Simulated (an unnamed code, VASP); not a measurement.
## Ga3P3: VASP beside the unnamed code

```
Ga P
1.0
    12.40000    0.00000    0.00000
     0.00000   13.30000    0.00000
     0.00000    0.00000    9.90000
Ga P
3 3
Direct
  0.39281 0.44186 0.49739
  0.61627 0.44375 0.48611
  0.50409 0.62253 0.51422
  0.50563 0.31127 0.50677
  0.32687 0.59776 0.48602
  0.68250 0.59929 0.50841
```

Alike in both runs: functional PBE; k mesh 1 × 1 × 1; occupations gaussian, width 0.05 eV; collinear spin.

The unnamed code relaxed the structure, and its values are those at the end. VASP's run is a single point on that final structure, the one shown.

```csv
,VASP,unnamed code
version,VASP 6.6.1,unnamed code
potentials or method,"VASP PAW PBE potentials, release 64 (Ga_d, P)","scalar-relativistic, plane waves, PAW"
plane-wave cutoff (eV),520,420
valence electrons in the cell,54,54
```

```tsv
	VASP	unnamed code	unnamed code less VASP
gap on the k mesh at the Fermi level (eV)	0.67	0.67	+0.003
least direct gap on the mesh (eV)	0.67	0.67	+0.003
rms of the force components (eV/Å)	0.018	0.015	-0.0031
net moment per atom (μB)	0.00	0.00	0.000
```

The functional is the same, so the differences come from potentials, cutoffs and numerics. The unnamed code warned: «seeded_moment_not_kept».

Time and hardware:

|  | VASP | unnamed code |
| --- | --- | --- |
| wall time | not given | 90 s |
| run on | 1 core | 4 threads |
| processor | Intel Xeon Platinum 8488C (Sapphire Rapids) | Arm Neoverse V1 |
| launch command | `mpirun -np 1 vasp_gam > vasp.out` | `dft run input.yaml --threads 4 --pin off --max-ram 11264MiB --backend cpu --events-out ev --progress --plain --runs-dir out` |

Each time is that of a single run on a shared host, so it is rough. The unnamed code's time covers its whole relaxation, of 10 steps. The unnamed code was a development build. These times show the scale of the cost.
